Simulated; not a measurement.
Level of theory: DFT PBE, scalar-relativistic, plane waves, PAW. All cells share a 420 eV cutoff and Γ-centred k meshes spaced at most about 0.3 Å⁻¹ (about 0.25 or finer for metals, 2π included). No spin polarisation.

Temperature and zero-point effects are left out.

Compare these two cells of NaBi, each relaxed at this level.

A.

```cif
data_structure
_symmetry_space_group_name_H-M 'P4/mmm'
_symmetry_Int_Tables_number 123
_cell_length_a 3.4238
_cell_length_b 3.4238
_cell_length_c 4.9547
_cell_angle_alpha 90.000
_cell_angle_beta 90.000
_cell_angle_gamma 90.000
_cell_volume 58.08
loop_
_atom_site_label
_atom_site_type_symbol
_atom_site_symmetry_multiplicity
_atom_site_Wyckoff_symbol
_atom_site_fract_x
_atom_site_fract_y
_atom_site_fract_z
_atom_site_occupancy
Na1 Na 1 d 0.50000 0.50000 0.50000 1
Bi1 Bi 1 a 0.00000 0.00000 0.00000 1
```

B.

```cif
data_structure
_symmetry_space_group_name_H-M 'P-6m2'
_symmetry_Int_Tables_number 187
_cell_length_a 3.6131
_cell_length_b 3.6131
_cell_length_c 5.2732
_cell_angle_alpha 90.000
_cell_angle_beta 90.000
_cell_angle_gamma 120.000
_cell_volume 59.62
loop_
_atom_site_label
_atom_site_type_symbol
_atom_site_symmetry_multiplicity
_atom_site_Wyckoff_symbol
_atom_site_fract_x
_atom_site_fract_y
_atom_site_fract_z
_atom_site_occupancy
Na1 Na 1 e 0.66667 0.33333 0.00000 1
Bi1 Bi 1 b 0.00000 0.00000 0.50000 1
```

Question: Which is lower in energy, and by how much?

Answer: A is lower, by 86 meV/atom. A has the CuAu (L1_0) type, space group P4/mmm (No. 123), 29.0 Å³/atom and no gap on its mesh; B has space group P-6m2 (No. 187), 29.8 Å³/atom and no gap. Counting all near atoms (those within 1.25 times the shortest distance at each site), A and B both have Na 12, Bi 12. Origin: A, reached from a Materials Project cell; B, invented.

These runs have no spin–orbit coupling, which can matter for Bi. Cells relaxed within their symmetry can be saddle points.
